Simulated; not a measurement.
Runs of the program on GeSe. It takes space group Fm-3m (No. 225, cubic). Conventional cell: a = 5.617 Å, b = 5.617 Å, c = 5.617 Å, α = 90.00°, β = 90.00°, γ = 90.00°. Around Se (site symmetry m-3m) lie 6 Ge at 2.81 Å. Ge (site symmetry m-3m) is surrounded by 6 Se at 2.81 Å. Measurements of this composition are mostly on another form, of space group No. 62.

| screening (1/Å) | gap on the mesh (eV) | pressure (GPa) |
| --- | --- | --- |
| 0.2 | - | -0.1 |
| 0.15 | (a) | 0.0 |
| 0.1 | (b) | 0.1 |
| 0.4 | - | -0.4 |
| 0.6 | - | -0.3 |
| 0.3 | - | -0.4 |

Alike in all rows: task single point; level HSE06 form with a typed share of exact exchange; potentials or basis built-in PAW; no spin polarisation; cell as given; k mesh 4 × 4 × 4; cutoff (eV) 420; smearing fermi-dirac 0.05 eV; the mesh is coarse, so values aren't converged.

Q: Fill in the values left out.

A: (a) 0.24; (b) 0.38.

Caveats: all runs use coarse meshes; the PAW data sets come from PBE, with cores solved anew for the run's functional, which leaves a small shift of forces and pressure; the thresholds are loose for stress.

A k mesh can miss the band edges, and the runs leave out spin-orbit coupling on Ge, Se.

Cost: 5 timed runs behind this (inputs of 2 atoms) took 7.7 to 7.9 s of wall time each (median 7.8 s), on 2 threads of Arm Neoverse V2. Launch command: `dft run input.yaml --threads 2 --pin off --max-ram 5632MiB --backend cpu --events-out ev --progress --plain --runs-dir out`. The hosts were shared, and the program was a development build.
